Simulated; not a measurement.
The cell is the one relaxed in the Materials Project (mp-29643), not relaxed further here; entries there can be hypothetical.

An input for CuAsSe2 and the output that it gave: DFT, PBEsol, all-electron LAPW, scalar-relativistic.

```yaml
crystal:
  lattice:
    - [2.1956190066, 1.2676412245, 5.8571481732]
    - [-2.1956190066, 1.2676412245, 5.8571481732]
    - [0.0, -2.535282449, 5.8571481732]
  atoms:
    - { symbol: Cu, position: [0.492377, 0.492377, 0.492377] }
    - { symbol: As, position: [0.995063, 0.995063, 0.995063] }
    - { symbol: Se, position: [0.131883, 0.131883, 0.131883] }
    - { symbol: Se, position: [0.631677, 0.631677, 0.631677] }
kpoints:
  mp_grid: { grid: [7, 7, 7] }
  band_path:
    path:
      - [0.0, 0.0, 0.0]
      - [-0.5, -0.5, -0.5]
      - [-0.5, -0.1978935778, -0.8021064222]
      - [-0.1978935778, 0.1978935778, -0.5]
      - [0.0, 0.0, -0.5]
      - [0.0, 0.0, 0.0]
      - [0.0, 0.3489467889, -0.3489467889]
      - [-0.3489467889, 0.0, -0.6510532111]
      - [-0.5, 0.0, -0.5]
    npoints: 8
scf:
  occupations: { method: fermi_dirac, width: 0.03 }
hamiltonian:
  xc: pbesol
  pseudopotentials: { kind: all_electron, lapw: { basis_error: 0.001 } }
output:
  forces: true
  stress: true
  eigenvalues: true
  populations: true
  dos: { projected: true, de: 0.2, e_range: [-14, 8] }
```

Output:

```
Cu: projections on atomic orbitals take those of the free atom 1s2 2s2 2p6 3s2 3p6 3d10 4s1, of charge +0.00 (hamiltonian.pseudopotentials.projection_atoms)
As: projections on atomic orbitals take those of the free atom 1s2 2s2 2p6 3s2 3p6 3d10 4s2 4p3, of charge +0.00 (hamiltonian.pseudopotentials.projection_atoms)
Se: projections on atomic orbitals take those of the free atom 1s2 2s2 2p6 3s2 3p6 3d10 4s2 4p4, of charge +0.00 (hamiltonian.pseudopotentials.projection_atoms)
LAPW: plane waves up to 9.158 Å⁻¹, error target 1.0e-3 eV per atom; small_component_spin mean_spin; Cu in spheres of 1.235 Å, 19 of its electrons in bands, Dirac shells []; As in spheres of 1.209 Å, 23 of its electrons in bands, Dirac shells []; Se in spheres of 1.195 Å, 24 of its electrons in bands, Dirac shells []
Engine: dft
Pseudopotentials: kind: all_electron
Pseudopotential: Cu, LAPW, valence charge 19, Koelling and Harmon's equation, gaussian nucleus
Pseudopotential: As, LAPW, valence charge 23, Koelling and Harmon's equation, gaussian nucleus
Pseudopotential: Se, LAPW, valence charge 24, Koelling and Harmon's equation, gaussian nucleus
Functional definition: PBEsol
  exchange = pbesol_x
  correlation = pbesol_c
Crystal: 4 atoms, lattice volume = 97.812 Å³
Basis set: ecut = 319.5681178853119 eV, 1259 PW (Γ), FFT grids on a1−a3, a2−a3, a3, exchange–correlation at level 2
Bands: 54, of which v1, the nominal top of the filled ones, is band 45 counted from 1 (44 counted from 0)
Symmetry: 6 space group operations
Space group: R3m (ITA 160), of the structure as read, at distance tolerance 4.6e-5 Å
k-points: 44 of 343 (time reversal used)
Non-local potential: Cu, projectors of the file, none
Non-local potential: As, projectors of the file, none
Non-local potential: Se, projectors of the file, none
Initial density: superposition of atomic densities (chi_scale 0.1, normalization cell, long waves kept (reshape's long-wave potential 0.05 eV rms))
Initial wavefunctions: plane waves of lowest kinetic energy (no species holds an atomic orbital)
Functional: x = pbesol(κ = 0.804, μ = 0.12345679012345678), c = pbesol(β = 0.046)
iter 1 solved again at ethr=1.39e-3 eV; its pass at ethr=1.00e-1 eV (dr2=1.25e0 eV) is discarded
SCF iter   1: F=—  HF=-238640.938986 eV  |F-HF|=—  |Δ(HF+E_count)|=         —  Δρ=2.99e-2  dr2=1.25e0  ethr=1.39e-3  ⟨swp⟩=2.0  Hψ=14672  notcnv=0
preconditioner: auto → Resta (q_TF=auto, 2.691 Å⁻¹)  ε∞=5.5  [insulator: Δε(μ)=0.414 eV  Ē_g=9.393 eV  σ=0.030 eV  W_gap=1.00  n_scr=28 (ndim 8)  ℏωp=19.9 eV  f_vac=0.196  D(μ)=0.00/eV (n_scr^D=0)  ε∞_Penn≈5.5]
SCF iter   2: F=—  HF=-238642.681542 eV  |F-HF|=—  |Δ(HF+E_count)|=    1.74e0  Δρ=2.28e-2  dr2=1.41e0  ethr=1.39e-3  ⟨swp⟩=3.0  Hψ=7660  notcnv=0
SCF iter   3: F=—  HF=-238640.696559 eV  |F-HF|=—  |Δ(HF+E_count)|=    1.98e0  Δρ=1.54e-2  dr2=6.53e-1  ethr=1.39e-3  ⟨swp⟩=2.8  Hψ=7023  notcnv=0
SCF iter   4: F=—  HF=-238640.346405 eV  |F-HF|=—  |Δ(HF+E_count)|=   3.50e-1  Δρ=1.10e-2  dr2=2.37e-1  ethr=7.25e-4  ⟨swp⟩=3.0  Hψ=7467  notcnv=0
SCF iter   5: F=—  HF=-238640.264200 eV  |F-HF|=—  |Δ(HF+E_count)|=   8.22e-2  Δρ=5.05e-3  dr2=4.37e-2  ethr=2.64e-4  ⟨swp⟩=2.0  Hψ=6991  notcnv=0
SCF iter   6: F=—  HF=-238640.242685 eV  |F-HF|=—  |Δ(HF+E_count)|=         —  Δρ=1.48e-3  dr2=4.69e-3  ethr=4.85e-5  ⟨swp⟩=2.0  Hψ=6951  notcnv=0
the basis was enlarged: its passes take 290.6 KiB over the memory plan, 1 of 1 planned eigensolver slots
iter 7 solved again at ethr=3.20e-7 eV; its pass at ethr=5.22e-6 eV (dr2=2.88e-4 eV) is discarded
SCF iter   7: F=—  HF=-238640.240301 eV  |F-HF|=—  |Δ(HF+E_count)|=   2.38e-3  Δρ=3.86e-4  dr2=2.87e-4  ethr=3.20e-7  ⟨swp⟩=2.0  Hψ=11448  notcnv=0
SCF iter   8: F=—  HF=-238640.240416 eV  |F-HF|=—  |Δ(HF+E_count)|=   1.15e-4  Δρ=1.31e-4  dr2=4.23e-5  ethr=3.19e-7  ⟨swp⟩=3.0  Hψ=6724  notcnv=0
SCF iter   9: F=—  HF=-238640.240443 eV  |F-HF|=—  |Δ(HF+E_count)|=   2.71e-5  Δρ=5.57e-5  dr2=5.84e-6  ethr=4.70e-8  ⟨swp⟩=3.0  Hψ=6992  notcnv=0
SCF iter  10: F=—  HF=-238640.240444 eV  |F-HF|=—  |Δ(HF+E_count)|=   7.57e-7  Δρ=3.44e-5  dr2=2.65e-6  ethr=6.49e-9  ⟨swp⟩=3.0  Hψ=6890  notcnv=0
SCF iter  11: F=—  HF=-238640.240444 eV  |F-HF|=—  |Δ(HF+E_count)|=   1.28e-7  Δρ=1.50e-5  dr2=4.33e-7  ethr=2.94e-9  ⟨swp⟩=2.8  Hψ=6674  notcnv=0
SCF iter  12: F=—  HF=-238640.240444 eV  |F-HF|=—  |Δ(HF+E_count)|=   3.83e-7  Δρ=5.77e-6  dr2=6.32e-8  ethr=4.81e-10  ⟨swp⟩=3.0  Hψ=7032  notcnv=0
SCF iter  13: F=-238640.240444 eV  HF=-238640.240444 eV  |F-HF|=4.54e-9  |Δ(HF+E_count)|=   7.80e-9  Δρ=2.39e-6  dr2=1.04e-8  ethr=7.02e-11  ⟨swp⟩=3.0  Hψ=6944  notcnv=0
SCF 1 converged in 13 iterations: F = -238640.240444 eV  dr2 = 1.04e-8
NSCF: frozen V_eff on 65 k-points
SCF converged after 13 iterations
Free energy (F): -238640.240444 eV
Harris-Foulkes:  -238640.240444 eV  (|F-HF|=4.54e-9)
Internal energy: -238640.240444 eV  (E = F + TS)
E sigma→0 (E₀):  -238640.240444 eV
Entropy (-TS):   -0.000001 eV (-0.000 meV/atom)
Fermi energy:    8.493997 eV
--- Per-component energies (eV) ---
  E_band       = -5106.620194
  E_kinetic    = 243888.162834
  E_xc         = -8739.217670
  E_electrostatic = -473789.185608  (all electrons and nuclei)
  E_smearing   = -0.000001  (= −TS)
  E_closure    = 0.000000  (closes the sum)
  E_atoms      = -238623.218297  (free atoms, spherical and without spin; not in F)
  Σ components = -238640.240444   (vs F -238640.240444, Δ=0.00e0)
  Basis errors (estimates in eV, not in F): energy 4.5e-4 per atom: plane waves 4.1e-4 (2.4e-4 summed), levels above the bands 7.0e-109, relativity 1.6e-8, radial functions 4.5e-5, core shells 1.2e-9; eigenvalues (radial functions only) 9.8e-7; not estimated: angular momenta, meshes, grids; target (lapw.basis_error) 1.0e-3; muffin-tin radii Cu 1.235 Å, As 1.209 Å, Se 1.195 Å
--- Forces (eV/Å), atoms counted from 1 ---
  atom   1  Cu     0.00000000    -0.00000000     0.11250306
  atom   2  As     0.00000000     0.00000000     0.08393071
  atom   3  Se     0.00000000    -0.00000000    -0.07355331
  atom   4  Se     0.00000000    -0.00000000    -0.12289255
  max |Σ_I F_I| component: 1.21e-5 eV/Å
--- Stress (GPa, compression-positive) ---
       -2.889734       0.000000      -0.000000
        0.000000      -2.889734       0.000000
        0.000000       0.000000      -2.990634
  P = ⅓ Tr σ = -2.9234 GPa (-29.234 kbar)
--- Band table (eV; the first three rows and the last of 44) ---
  k-point 0: bands = ["-199.9333", "-199.5790", "-177.5339", "-139.6425", "-139.6425", "-139.5097", "-139.3333", "-139.1968", "-139.1968", "-121.1134", "-121.1134", "-121.0587", "-103.0023", "-60.6109", "-60.5304", "-60.5304", "-40.0983", "-40.0983", "-39.9952", "-39.9952", "-39.9651", "-39.7438", "-39.7026", "-39.7026", "-39.5979", "-39.5979", "-28.3605", "-28.3605", "-28.3178", "-28.3178", "-28.3147", "-6.8665", "-4.7632", "-0.8171", "3.5525", "3.9914", "3.9914", "5.1313", "5.1313", "5.4313", "6.4090", "6.4090", "7.7728", "8.0845", "8.0845", "8.9150", "8.9150", "9.4018", "11.3406", "13.2947", "13.2947", "14.3407", "15.5899", "17.8005"]
  k-point 1: bands = ["-199.9333", "-199.5790", "-177.5339", "-139.6425", "-139.6425", "-139.5097", "-139.3333", "-139.1968", "-139.1968", "-121.1134", "-121.1134", "-121.0587", "-103.0023", "-60.6109", "-60.5304", "-60.5304", "-40.0983", "-40.0983", "-39.9952", "-39.9952", "-39.9651", "-39.7438", "-39.7026", "-39.7026", "-39.5979", "-39.5979", "-28.3605", "-28.3604", "-28.3178", "-28.3178", "-28.3146", "-6.7309", "-4.7656", "-1.1177", "3.0085", "3.8146", "4.5332", "5.1366", "5.2586", "5.3923", "6.4369", "6.4423", "7.4404", "7.5625", "7.8408", "9.0742", "9.3890", "10.3169", "11.1932", "13.2216", "13.7507", "15.0515", "15.8123", "16.9786"]
  k-point 2: bands = ["-199.9333", "-199.5790", "-177.5339", "-139.6425", "-139.6425", "-139.5097", "-139.3333", "-139.1968", "-139.1968", "-121.1134", "-121.1134", "-121.0587", "-103.0023", "-60.6109", "-60.5304", "-60.5304", "-40.0983", "-40.0983", "-39.9952", "-39.9952", "-39.9651", "-39.7437", "-39.7026", "-39.7026", "-39.5979", "-39.5978", "-28.3606", "-28.3602", "-28.3179", "-28.3178", "-28.3144", "-6.3520", "-4.8291", "-1.7914", "2.9010", "3.4740", "4.2148", "4.9512", "5.1928", "5.9805", "6.4823", "6.5286", "6.8401", "7.3431", "7.3798", "9.6202", "10.4903", "10.9357", "11.5102", "13.6320", "14.8022", "15.2010", "16.1579", "16.4809"]
  k-point 43: bands = ["-199.9333", "-199.5790", "-177.5339", "-139.6425", "-139.6425", "-139.5097", "-139.3333", "-139.1968", "-139.1968", "-121.1134", "-121.1134", "-121.0587", "-103.0023", "-60.6109", "-60.5304", "-60.5304", "-40.0983", "-40.0983", "-39.9952", "-39.9952", "-39.9651", "-39.7438", "-39.7026", "-39.7026", "-39.5979", "-39.5979", "-28.3605", "-28.3604", "-28.3178", "-28.3178", "-28.3146", "-6.5624", "-5.1220", "-0.9217", "3.5724", "3.7975", "4.4730", "5.1038", "5.1545", "5.3533", "6.4579", "6.4768", "6.9021", "7.5105", "7.6771", "9.1119", "9.6627", "10.5697", "11.1796", "13.5819", "14.2198", "14.7374", "15.2162", "15.4210"]
--- Löwdin populations: 4 sites ---
  site symbol       q [e]
     0     Cu     28.4488
     1     As     32.7424
     2     Se     34.4036
     3     Se     34.1489
  spilling = 0.001971 (of n_electrons = 130.000000)
```

The run behind this (4 atoms in its input) needed 2.3 min of wall time on one thread (processor not recorded). The program was a development build.
